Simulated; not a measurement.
Wanted: the native input for a run.

| Item | Value |
| --- | --- |
| Task | relaxation of cell and atoms |
| Functional | LDA |
| Potentials or basis | built-in PAW |
| Cutoff | 420 eV (not typed: the program's choice for these potentials) |
| k mesh | 7 × 7 × 7 |
| Occupations | fermi-dirac, width 0.05 eV |
| Spin | collinear spin, ferromagnetic start |
| Starting moments | [1.0, 0.0, 0.0, 0.0, 0.0] μB |

The system is KNiF3.

```xyz
5
Lattice="4.0000 0.0000 0.0000 0.0000 4.0000 0.0000 0.0000 0.0000 4.0000" Properties=species:S:1:pos:R:3 pbc="T T T"
Ni    2.0000    2.0000    2.0000
K     0.0000    0.0000    0.0000
F     2.0000    0.0000    2.0000
F     0.0000    2.0000    2.0000
F     2.0000    2.0000    0.0000
```

The input as run:

input.yaml

```yaml
crystal:
  lattice:
    - [4.0, 0.0, 0.0]
    - [0.0, 4.0, 0.0]
    - [0.0, 0.0, 4.0]
  atoms:
    - { symbol: Ni, position: [0.5, 0.5, 0.5], spin: 1.0 }
    - { symbol: K, position: [0.0, 0.0, 0.0] }
    - { symbol: F, position: [0.5, 0.0, 0.5] }
    - { symbol: F, position: [0.0, 0.5, 0.5] }
    - { symbol: F, position: [0.5, 0.5, 0.0] }
hamiltonian:
  xc: lda
  pseudopotentials: { kind: paw }
magnetization:
  spin_polarized: true
kpoints:
  mp_grid: { grid: [7, 7, 7] }
scf:
  occupations: { method: fermi_dirac, width: 0.05 }
output:
  forces: true
  stress: true
  eigenvalues: true
relax:
  f_tol: 0.01
  max_steps: 40
  cell: { stress_tol: 0.05 }
```

Potentials or basis: built-in PAW.

The run is started by

```sh
$ dft run input.yaml --threads 2 --pin off --max-ram 5632MiB --backend cpu --events-out ev --progress --plain --runs-dir out
```

It gave:

```json
{
  "Relaxed volume": "11.89 Å³/atom",
  "Relaxed cell": "a = 3.903 Å, b = 3.903 Å, c = 3.903 Å, α = 90.00°, β = 90.00°, γ = 90.00°",
  "Space group after relaxing (to 0.05 Å)": "Pm-3m (No. 221)",
  "Energy gained by relaxing": "18.1 meV/atom",
  "Ionic steps": "8",
  "Pressure after relaxing": "0.0 GPa",
  "Band gap on the k mesh": "none (metal or under the smearing width)",
  "Net moment": "1.53 μB per cell",
  "Absolute moment": "1.55 μB per cell",
  "Site moments": "Ni +1.28; K -0.00; F +0.06 μB"
}
```

Caveat: the plane-wave basis is chosen anew once the cell has moved, so the energies of steps on either side of that aren't comparable; the pressure holds a Pulay correction of +0.9 GPa for the finite cutoff; a cell with one magnetic atom can't hold antiferromagnetic order, which such compounds often take; semilocal functionals often make such compounds metallic where correlation or magnetic order opens a gap, which also shifts bond lengths; the PAW data sets come from PBE, with cores solved anew for the run's functional, which leaves a small shift of forces and pressure.

Wall time 35 s on 2 threads of Intel(R) Xeon(R) Processor @ 2.70GHz, on a shared host, peak memory 0.41 GiB.
